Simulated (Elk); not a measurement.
SrCl2 under changes of volume

One of the cells (28.299 Å³/atom); the others are scaled copies at fixed shape and fractional positions:

```xyz
3
Lattice="0.0000 3.4884 3.4884 3.4884 0.0000 3.4884 3.4884 3.4884 0.0000" Properties=species:S:1:pos:R:3 pbc="T T T"
Sr    0.0000    0.0000    0.0000
Cl    5.2325    5.2325    5.2325
Cl    1.7442    1.7442    1.7442
```

| Item | Value |
| --- | --- |
| Program | Elk 11.2.3 (patched build) |
| Functional | PBEsol |
| Potentials or basis | APW+lo converged |
| rgkmax | 10 |
| k mesh | 7 × 7 × 7 |
| Occupations | fermi-dirac, width 0.05 eV |
| Spin | no spin polarisation |

```csv
volume (Å³/atom),energy over the lowest point (meV/atom),gap on the mesh (eV)
26.601,3.18,5.41
27.167,0.12,5.33
27.733,0.00,5.26
28.299,2.52,5.18
28.865,7.38,5.11
29.431,?,?
29.997,23.15,4.96
```

Q: What does the run at 29.431 Å³/atom give?

A: Energy over the lowest point 14.33 meV/atom; gap on the mesh 5.03 eV.

Worked out: A Birch-Murnaghan fit of order 3 (a polynomial in V^(-2/3)) to the other rows has its minimum at 27.47 Å³/atom with B0 = V·E''(V) = 38 GPa and B' = 4.6. It gives 14.33 meV/atom at 29.431 Å³/atom, against the run's 14.33. A straight line through the other rows of the gap, of slope -3.73 eV per unit of ln V, gives 5.03 eV, against the run's 5.03.

Energies are extrapolated to zero smearing.

Caveats: an odd mesh through Γ misses points on the zone boundary, where band edges often lie. Spin-orbit coupling on Sr is left out.

Run times: 7 timed runs behind this (PBEsol equation of state; inputs of 3 atoms) needed 36 to 48 s of wall time each (median 43 s), on 8 threads of Arm Neoverse V2. Launch command: `OMP_NUM_THREADS=8 elk`. The hosts were shared with other jobs.
